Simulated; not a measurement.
Does TiHgO3 in R-3c form from HgO and TiO2?

Plane-wave DFT with scalar-relativistic PAW potentials, cutoff 420 eV, Γ-centred meshes chosen by cell and gap, Gaussian smearing with energies taken to zero width. Every cell was relaxed (cell and atoms) in a run of its own, within the symmetry of its start. Functional: PBE.

The ternary relaxed to R-3c, 10 atoms in the computed cell, a = 5.428 Å, c = 13.813 Å; sites (symmetry × multiplicity) Ti -3. × 6, Hg 32 × 6, O .2 × 18.

Total energies hold large constants for each element; a whole number of eV per atom of each element is taken off below, which cancels in a balanced reaction.

```tsv
compound	lowest structure computed	structures tried	V (Å³/atom)	gap on mesh (eV)	E (eV per formula unit, common shift removed)
TiHgO3	R-3c	1	11.75	1.39	-9.2052
HgO	P3_221	7	18.91	1.62	-1.0426
TiO2	I4_1/amd	13	11.66	2.14	-8.7499
```

Balance the reaction and work out its energy at 0 K.

The balance is HgO + TiO2 → TiHgO3. ΔE = 0.587 eV per formula unit, 117 meV/atom, and the volume changes by -19.3 %. This form of the ternary lies above these binaries, so at 0 K it is at best metastable, by at least this much. The ternary is denser, so pressure favours it: ΔE/ΔV with rigid cells gives about 7 GPa, a scale only, since the binaries may first turn into denser forms of their own. Against the elements it is bound by 1.84 eV/atom, 16 times the size of this reaction energy: the binaries together are bound more strongly still, and stability is decided by the small difference. A lower form of a binary that wasn't tried would raise the value, and a lower form of the ternary would lower it. This functional puts HgO lowest in P3_221, which isn't its usual phase at room temperature.

Spin-orbit coupling is left out, which matters for the bands of heavy elements. Each cell of HgO holds chains, and where no dispersion correction was added their binding is poorly described.

Cost: 6 timed runs behind this took 5.6 to 96 s of wall time each (median 31 s), on 1 to 4 threads of various Arm Neoverse and Intel Xeon processors (where recorded). Launch command of the longest: `dft run input.yaml --threads 1 --pin off --max-ram 2560MiB --backend cpu --events-out ev --progress --plain --runs-dir out`. Some hosts were shared, so the times are rough. The program was a development build.
